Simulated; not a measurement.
Runs of the program on AgI. The structure is cubic, space group F-43m (No. 216). The conventional cell has a = 6.473 Å, b = 6.473 Å, c = 6.473 Å, α = 90.00°, β = 90.00°, γ = 90.00°. I (site symmetry -43m) is surrounded by 4 Ag at 2.80 Å. Ag (site symmetry -43m) is surrounded by 4 I at 2.80 Å. Measurements of this composition are mostly on another form, of space group No. 229.

| task | level | spin | cell | k mesh | points for each segment of the path | gap on the mesh (eV) | pressure (GPa) | relaxed volume (Å³/atom) |
| --- | --- | --- | --- | --- | --- | --- | --- | --- |
| relaxation of cell and atoms | PBEsol | SOC, no magnetisation | relaxed | 5 × 5 × 5 | - | 0.97 | 0.0 | (b) |
| relaxation of cell and atoms | PBEsol+D3(BJ) | off | relaxed | 7 × 7 × 7 | - | 1.19 | 0.0 | 32.12 |
| relaxation of cell and atoms | PBEsol+D4 | off | relaxed | 7 × 7 × 7 | - | 1.19 | 0.0 | (a) |
| band structure | PBEsol | SOC, no magnetisation | as given | 5 × 5 × 5 | 14 | 0.97 | -0.3 | - |
| band structure | PBEsol | off | as given | 5 × 5 × 5 | 14 | 1.20 | -0.3 | - |
| relaxation of cell and atoms | PBEsol | off | relaxed | 5 × 5 × 5 | - | 1.20 | 0.0 | 33.59 |
| relaxation of cell and atoms | PBEsol | off | relaxed | 7 × 7 × 7 | - | 1.20 | 0.0 | 33.55 |

Alike in all rows: potentials or basis built-in PAW; cutoff (eV) 420; smearing fermi-dirac 0.05 eV.

Question: Fill in the values left out.

Answer: (a) 32.63; (b) 33.60.

Caveats: the PAW data sets come from PBE, with cores solved anew for the run's functional, which leaves a small shift of forces and pressure; odd divisions of the mesh miss points on the zone boundary, where band edges often lie, so the gap on the mesh can be too wide (some runs); the plane-wave basis is chosen anew once the cell has moved, so the energies of steps on either side of that aren't comparable (some runs); spin-orbit coupling is left out, which moves the levels of the heavy elements (some runs).

A k mesh can miss the band edges, and rows without SOC leave out spin-orbit coupling on Ag, I.

Runs at the PBE level aren't shown here.

Wall times with 2 atoms in the input: PBEsol cell relaxation (2 runs), 4.4 to 7.2 s each; PBEsol+D4 cell relaxation, 7.7 s; PBEsol+D3(BJ) cell relaxation, 9.3 s; PBEsol band structure, 9.9 s; PBEsol cell relaxation with spin-orbit coupling, 19 s; PBEsol band structure with spin-orbit coupling, 31 s. They ran on 2 threads of Arm Neoverse V2. Launch command: `dft run input.yaml --threads 2 --pin off --max-ram 5632MiB --backend cpu --events-out ev --progress --plain --runs-dir out`. This isn't a like-for-like benchmark. The hosts were shared with other jobs. The program was a development build.
